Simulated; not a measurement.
# HfTeS (P3m1): a series of runs

The runs below take HfTeS through single point, with PBEsol.

Program: an electronic-structure code. These are calculated values, not measurements. Logs are shortened: lines on timing, memory, paths and dates and some standing lists are left out, and cuts for length are marked.

### 1 Starting point

It takes space group P3m1 (No. 156, trigonal). Conventional cell: a = 3.815 Å, b = 3.815 Å, c = 6.606 Å, α = 90.00°, β = 90.00°, γ = 120.00°. Hf (site symmetry 3m) is surrounded by 3 S at 2.54 Å and 3 Te at 2.89 Å. Te (site symmetry 3m) is surrounded by 3 Hf at 2.89 Å. S (site symmetry 3m) is surrounded by 3 Hf at 2.54 Å.

The cell comes from a database or a generator and needn't be the stable form of this composition.

### 2 Single point, PBEsol, 26.10 Å³/atom (volume scaled by 0.94)

Contents of input.yaml:

```yaml
crystal:
  lattice:
    - [3.7374955519, 0.0, 0.0]
    - [-1.8687477759, 3.2367660945, 0.0]
    - [0.0, 0.0, 6.4712596486]
  atoms:
    - { symbol: Hf, position: [0.3333333333, 0.6666666667, 0.02986153] }
    - { symbol: Te, position: [0.0, 0.0, 0.74742521] }
    - { symbol: S, position: [0.6666666667, 0.3333333333, 0.22271426] }
kpoints:
  mp_grid: { grid: [8, 8, 4] }
scf:
  occupations: { method: fermi_dirac, width: 0.05 }
hamiltonian:
  xc: pbesol
  pseudopotentials: { kind: all_electron, lapw: { basis_error: 0.001 } }
output:
  forces: true
  stress: true
  eigenvalues: true
```

Potentials or basis: all-electron LAPW, scalar-relativistic.

Command:

```console
> dft run input.yaml --threads 2 --pin off --max-ram 8192MiB --backend cpu --events-out ev --progress --plain --runs-dir out
```

Log:

```text
Warning: RAYON_NUM_THREADS=2 ignored (pool sized by the plan → 2); use --threads N
LAPW: plane waves up to 8.375 Å⁻¹, error target 1.0e-3 eV per atom; small_component_spin mean_spin; S in spheres of 1.059 Å, 14 of its electrons in bands, Dirac shells []; Te in spheres of 1.394 Å, 24 of its electrons in bands, Dirac shells []; Hf in spheres of 1.434 Å, 42 of its electrons in bands, Dirac shells [] (how accurate: hamiltonian.pseudopotentials.lapw.basis_error, Limitations)
Engine: dft, aarch64-unknown-linux-gnu
Pseudopotentials: kind: all_electron
Pseudopotential: Hf, LAPW, valence charge 42, lapw/all_electron/scalar/gaussian/Hf, Koelling and Harmon's equation, gaussian nucleus
Pseudopotential: Te, LAPW, valence charge 24, lapw/all_electron/scalar/gaussian/Te, Koelling and Harmon's equation, gaussian nucleus
Pseudopotential: S, LAPW, valence charge 14, lapw/all_electron/scalar/gaussian/S, Koelling and Harmon's equation, gaussian nucleus
Functional definition: PBEsol
  exchange = pbesol_x
  correlation = pbesol_c
Crystal: 3 atoms, lattice volume = 78.285 Å³
Basis set: ecut = 267.2328222476217 eV, 749 PW (Γ), exchange–correlation at level 2
Bands: 48, of which v1, the nominal top of the filled ones, is band 40 counted from 1 (39 counted from 0)
Symmetry: 6 space group operations
Space group: P3m1 (ITA 156), of the structure as read, at distance tolerance 4.3e-5 Å
k-points: 35 of 256 (time reversal used)
Non-local potential: Hf, projectors of the file, none
Non-local potential: Te, projectors of the file, none
Non-local potential: S, projectors of the file, none
Initial density: superposition of atomic densities (chi_scale 0.1, normalization cell, long waves kept (reshape's long-wave potential 0.13 eV rms))
Initial wavefunctions: plane waves of lowest kinetic energy (no species holds an atomic orbital)
Functional: x = pbesol(κ = 0.804, μ = 0.12345679012345678), c = pbesol(β = 0.046)
iter 1 solved again at ethr=1.71e-3 eV; its pass at ethr=1.00e-1 eV (dr2=1.37e0 eV) is discarded
SCF iter   1: F=—  HF=-605782.414055 eV  |F-HF|=—  |Δ(HF+E_count)|=         —  Δρ=3.40e-2  dr2=1.37e0  ethr=1.71e-3  ⟨swp⟩=2.0  Hψ=10622  notcnv=0
preconditioner: auto → LDOS  [metal: Δε(μ)=0.038 eV  Ē_g=12.797 eV  σ=0.050 eV  W_gap=0.18  n_scr=22 (ndim 8)  ℏωp=23.0 eV  f_vac=0.178  D(μ)=0.56/eV (n_scr^D=2)  β→1.0]
SCF iter   2: F=—  HF=-605782.446167 eV  |F-HF|=—  |Δ(HF+E_count)|=   3.21e-2  Δρ=2.47e-2  dr2=8.91e-1  ethr=1.71e-3  ⟨swp⟩=3.0  Hψ=5594  notcnv=0
iter 3 solved again at ethr=3.56e-5 eV; its pass at ethr=1.11e-3 eV (dr2=2.85e-2 eV) is discarded
SCF iter   3: F=—  HF=-605781.956883 eV  |F-HF|=—  |Δ(HF+E_count)|=   4.89e-1  Δρ=4.04e-3  dr2=2.84e-2  ethr=3.56e-5  ⟨swp⟩=2.0  Hψ=8759  notcnv=0
SCF iter   4: F=—  HF=-605781.916262 eV  |F-HF|=—  |Δ(HF+E_count)|=         —  Δρ=1.78e-3  dr2=3.29e-3  ethr=3.54e-5  ⟨swp⟩=2.0  Hψ=4978  notcnv=0
the basis was enlarged: its passes take 3.3 MiB over the memory plan, 2 of 2 planned eigensolver slots
SCF iter   5: F=—  HF=-605781.913933 eV  |F-HF|=—  |Δ(HF+E_count)|=   2.33e-3  Δρ=6.24e-4  dr2=6.52e-4  ethr=4.11e-6  ⟨swp⟩=3.0  Hψ=4986  notcnv=0
SCF iter   6: F=—  HF=-605781.913897 eV  |F-HF|=—  |Δ(HF+E_count)|=   3.61e-5  Δρ=1.94e-4  dr2=1.84e-5  ethr=8.15e-7  ⟨swp⟩=2.0  Hψ=4912  notcnv=0
SCF iter   7: F=—  HF=-605781.913914 eV  |F-HF|=—  |Δ(HF+E_count)|=   1.76e-5  Δρ=5.88e-5  dr2=1.76e-6  ethr=2.30e-8  ⟨swp⟩=3.0  Hψ=5075  notcnv=0
SCF iter   8: F=—  HF=-605781.913917 eV  |F-HF|=—  |Δ(HF+E_count)|=   2.28e-6  Δρ=1.49e-5  dr2=1.27e-7  ethr=2.20e-9  ⟨swp⟩=3.0  Hψ=5114  notcnv=0
SCF iter   9: F=-605781.913917 eV  HF=-605781.913917 eV  |F-HF|=2.91e-9  |Δ(HF+E_count)|=   1.25e-7  Δρ=4.15e-6  dr2=2.09e-8  ethr=1.59e-10  ⟨swp⟩=3.0  Hψ=5107  notcnv=0
SCF 1 converged in 9 iterations: F = -605781.913917 eV  dr2 = 2.09e-8
SCF converged after 9 iterations
Free energy (F): -605781.913917 eV
Harris-Foulkes:  -605781.913917 eV  (|F-HF|=2.91e-9)
Internal energy: -605781.907768 eV  (E = F + TS)
E sigma→0 (E₀):  -605781.910843 eV
Entropy (-TS):   -0.006148 eV (-2.049 meV/atom)
Fermi energy:    12.073079 eV
--- Per-component energies (eV) ---
  E_band       = -6533.113501
  E_kinetic    = 662357.220581
  E_xc         = -13684.602181
  E_electrostatic = -1254454.526168  (all electrons and nuclei)
  E_smearing   = -0.006148  (= −TS)
  E_closure    = 0.000000  (closes the sum)
  E_atoms      = -605762.634355  (free atoms, spherical and without spin; not in F)
  Σ components = -605781.913917   (vs F -605781.913917, Δ=0.00e0)
  Basis errors (estimates in eV, not in F): energy 4.0e-4 per atom: plane waves 3.6e-4 (2.1e-4 summed), levels above the bands 1.3e-68, relativity 2.0e-8, radial functions 3.7e-5, core shells 2.5e-8; eigenvalues (radial functions only) 1.3e-6; not estimated: angular momenta, meshes, grids; target (lapw.basis_error) 1.0e-3; muffin-tin radii S 1.059 Å, Te 1.394 Å, Hf 1.434 Å
--- Forces (eV/Å), atoms counted from 1 ---
  atom   1  Hf     0.00000000     0.00000000     0.26363293
  atom   2  Te    -0.00000000    -0.00000000    -0.86418086
  atom   3  S     -0.00000000    -0.00000000     0.60053261
  max |Σ_I F_I| component: 1.53e-5 eV/Å
--- Stress (GPa, compression-positive) ---
        2.204582      -0.000000       0.000000
       -0.000000       2.204582      -0.000000
        0.000000      -0.000000       4.356699
  P = ⅓ Tr σ = 2.9220 GPa (29.220 kbar)
--- Band table (eV; the first three rows and the last of 35) ---
  k-point 0: bands = ["-361.9368", "-361.9368", "-361.9303", "-193.4556", "-190.0304", "-190.0304", "-190.0278", "-190.0057", "-190.0057", "-146.7824", "-138.5056", "-138.5025", "-138.5025", "-96.9022", "-96.9022", "-96.8646", "-50.7539", "-24.3755", "-24.3755", "-24.3446", "-24.3446", "-24.3288", "-19.4528", "-19.3952", "-19.3952", "-1.9934", "-0.7398", "-0.7259", "-0.7172", "-0.7172", "-0.7097", "-0.7079", "-0.7079", "0.4487", "6.3117", "8.1057", "8.1057", "10.9028", "12.2968", "12.2968", "12.8001", "12.8001", "13.4837", "15.4559", "16.5759", "16.5759", "17.5042", "19.9520"]
  k-point 1: bands = ["-361.9368", "-361.9368", "-361.9303", "-193.4556", "-190.0304", "-190.0304", "-190.0278", "-190.0057", "-190.0057", "-146.7824", "-138.5056", "-138.5025", "-138.5025", "-96.9022", "-96.9022", "-96.8646", "-50.7539", "-24.3755", "-24.3755", "-24.3446", "-24.3446", "-24.3288", "-19.4529", "-19.3952", "-19.3952", "-1.9568", "-0.7381", "-0.7213", "-0.7172", "-0.7172", "-0.7097", "-0.7079", "-0.7079", "0.3384", "6.7030", "8.1128", "8.1128", "10.0870", "12.2453", "12.2453", "12.7903", "12.7903", "13.7436", "15.8731", "16.7417", "16.7417", "17.9738", "20.0090"]
  k-point 2: bands = ["-361.9368", "-361.9368", "-361.9303", "-193.4556", "-190.0304", "-190.0304", "-190.0278", "-190.0057", "-190.0057", "-146.7824", "-138.5056", "-138.5025", "-138.5025", "-96.9022", "-96.9022", "-96.8646", "-50.7539", "-24.3755", "-24.3755", "-24.3446", "-24.3446", "-24.3288", "-19.4529", "-19.3952", "-19.3952", "-1.9180", "-0.7371", "-0.7172", "-0.7172", "-0.7145", "-0.7097", "-0.7079", "-0.7079", "0.2276", "7.2611", "8.1200", "8.1200", "9.2358", "12.1959", "12.1959", "12.7800", "12.7800", "13.8679", "16.2804", "16.9215", "16.9215", "18.9086", "19.5370"]
  k-point 34: bands = ["-361.9368", "-361.9368", "-361.9303", "-193.4556", "-190.0304", "-190.0304", "-190.0278", "-190.0057", "-190.0057", "-146.7824", "-138.5056", "-138.5026", "-138.5026", "-96.9022", "-96.9022", "-96.8646", "-50.7491", "-24.3730", "-24.3686", "-24.3481", "-24.3457", "-24.3232", "-19.5220", "-19.4780", "-19.4120", "-1.1415", "-0.7316", "-0.7263", "-0.7219", "-0.7159", "-0.7125", "-0.7107", "-0.5655", "1.4599", "6.6954", "7.3262", "7.7376", "8.7750", "9.4011", "9.6986", "13.1517", "13.9444", "14.2527", "16.1484", "17.2021", "18.1307", "18.2670", "19.3935"]
```

It took 30 s on 2 threads of Arm Neoverse V1, shared host; peak memory 0.47 GiB.

What came out:

| Quantity | Value |
| --- | --- |
| Free energy | -605781.9139 eV |
| Pressure | 2.9 GPa |
| Largest force | 0.864 eV/Å |
| Band gap on the k mesh | none (metal or under the smearing width) |

Caveat: this functional lacks dispersion, which binds the layers, so the pressure and a relaxed spacing across them are unreliable.

### 3 Single point, PBEsol, 26.65 Å³/atom (volume scaled by 0.96)

Changes to input.yaml since step 2:

```diff
@@ -2,5 +2,5 @@
   lattice:
-    - [3.7374955519, 0.0, 0.0]
-    - [-1.8687477759, 3.2367660945, 0.0]
-    - [0.0, 0.0, 6.4712596486]
+    - [3.7638168104, 0.0, 0.0]
+    - [-1.8819084051, 3.259560973, 0.0]
+    - [0.0, 0.0, 6.5168334011]
   atoms:
```

Potentials or basis: all-electron LAPW, scalar-relativistic.

Command:

```console
> dft run input.yaml --threads 2 --pin off --max-ram 8192MiB --backend cpu --events-out ev --progress --plain --runs-dir out
```

Run time: 29 s. Hardware: 2 threads of Arm Neoverse V1, shared host; peak memory 0.47 GiB.

Results (log left out):

```yaml
Free_energy: -605781.9348 eV
Pressure: 1.1 GPa
Largest_force: 0.581 eV/Å
Band_gap_on_the_k_mesh: none (metal or under the smearing width)
```

Caveat: this functional lacks dispersion, which binds the layers, so the pressure and a relaxed spacing across them are unreliable.

### 4 Single point, PBEsol, 27.21 Å³/atom (volume scaled by 0.98)

Changes to input.yaml since step 3:

```diff
@@ -2,5 +2,5 @@
   lattice:
-    - [3.7638168104, 0.0, 0.0]
-    - [-1.8819084051, 3.259560973, 0.0]
-    - [0.0, 0.0, 6.5168334011]
+    - [3.789774988, 0.0, 0.0]
+    - [-1.8948874939, 3.2820414142, 0.0]
+    - [0.0, 0.0, 6.5617785]
   atoms:
```

Command:

```console
> dft run input.yaml --threads 2 --pin off --max-ram 8192MiB --backend cpu --events-out ev --progress --plain --runs-dir out
```

It took 29 s on 2 threads of Arm Neoverse V1, shared host; peak memory 0.47 GiB.

It converged, with:

```
Free energy            : -605781.9382 eV
Pressure               : -0.5 GPa
Largest force          : 0.315 eV/Å
Band gap on the k mesh : none (metal or under the smearing width)
```

Caveat: this functional lacks dispersion, which binds the layers, so the pressure and a relaxed spacing across them are unreliable.

### 5 Single point, PBEsol, 27.76 Å³/atom

Changes to input.yaml since step 4:

```diff
@@ -2,5 +2,5 @@
   lattice:
-    - [3.789774988, 0.0, 0.0]
-    - [-1.8948874939, 3.2820414142, 0.0]
-    - [0.0, 0.0, 6.5617785]
+    - [3.8153823525, 0.0, 0.0]
+    - [-1.9076911762, 3.3042180424, 0.0]
+    - [0.0, 0.0, 6.6061161862]
   atoms:
```

Command:

```console
> dft run input.yaml --threads 2 --pin off --max-ram 8192MiB --backend cpu --events-out ev --progress --plain --runs-dir out
```

It took 27 s on 2 threads of Arm Neoverse V1, shared host; peak memory 0.46 GiB.

Results (log left out):

```yaml
Free_energy: -605781.9257 eV
Pressure: -1.9 GPa
Largest_force: 0.134 eV/Å
Band_gap_on_the_k_mesh: none (metal or under the smearing width)
```

Caveat: this functional lacks dispersion, which binds the layers, so the pressure and a relaxed spacing across them are unreliable.

### 6 Single point, PBEsol, 28.32 Å³/atom (volume scaled by 1.02)

Changes to input.yaml since step 5:

```diff
@@ -2,5 +2,5 @@
   lattice:
-    - [3.8153823525, 0.0, 0.0]
-    - [-1.9076911762, 3.3042180424, 0.0]
-    - [0.0, 0.0, 6.6061161862]
+    - [3.8406505217, 0.0, 0.0]
+    - [-1.9203252608, 3.3261009188, 0.0]
+    - [0.0, 0.0, 6.649866575]
   atoms:
```

Potentials or basis: all-electron LAPW, scalar-relativistic.

Command:

```console
> dft run input.yaml --threads 2 --pin off --max-ram 8192MiB --backend cpu --events-out ev --progress --plain --runs-dir out
```

It took 27 s on 2 threads of Arm Neoverse V1, shared host; peak memory 0.46 GiB.

It converged, with:

- Free energy: -605781.8990 eV
- Pressure: -3.2 GPa
- Largest force: 0.263 eV/Å
- Band gap on the k mesh: none (metal or under the smearing width)

Caveat: this functional lacks dispersion, which binds the layers, so the pressure and a relaxed spacing across them are unreliable.

### 7 Single point, PBEsol, 28.87 Å³/atom (volume scaled by 1.04)

Changes to input.yaml since step 6:

```diff
@@ -2,5 +2,5 @@
   lattice:
-    - [3.8406505217, 0.0, 0.0]
-    - [-1.9203252608, 3.3261009188, 0.0]
-    - [0.0, 0.0, 6.649866575]
+    - [3.8655905096, 0.0, 0.0]
+    - [-1.9327952548, 3.3476995819, 0.0]
+    - [0.0, 0.0, 6.6930487368]
   atoms:
```

Command:

```console
> dft run input.yaml --threads 2 --pin off --max-ram 8192MiB --backend cpu --events-out ev --progress --plain --runs-dir out
```

Wall time 27 s (2 threads of Arm Neoverse V1, shared host); peak memory 0.46 GiB.

It converged, with:

```
Free energy            : -605781.8594 eV
Pressure               : -4.4 GPa
Largest force          : 0.444 eV/Å
Band gap on the k mesh : none (metal or under the smearing width)
```

Caveat: this functional lacks dispersion, which binds the layers, so the pressure and a relaxed spacing across them are unreliable.

### 8 Single point, PBEsol, 29.43 Å³/atom (volume scaled by 1.06)

Changes to input.yaml since step 7:

```diff
@@ -2,5 +2,5 @@
   lattice:
-    - [3.8655905096, 0.0, 0.0]
-    - [-1.9327952548, 3.3476995819, 0.0]
-    - [0.0, 0.0, 6.6930487368]
+    - [3.8902127691, 0.0, 0.0]
+    - [-1.9451063845, 3.3690230841, 0.0]
+    - [0.0, 0.0, 6.7356807699]
   atoms:
```

Command:

```console
> dft run input.yaml --threads 2 --pin off --max-ram 8192MiB --backend cpu --events-out ev --progress --plain --runs-dir out
```

Run time: 28 s. Hardware: 2 threads of Arm Neoverse V1, shared host; peak memory 0.45 GiB.

The run converged. Its results:

```
Free energy            : -605781.8083 eV
Pressure               : -5.4 GPa
Largest force          : 0.611 eV/Å
Band gap on the k mesh : none (metal or under the smearing width)
```

Caveat: this functional lacks dispersion, which binds the layers, so the pressure and a relaxed spacing across them are unreliable.
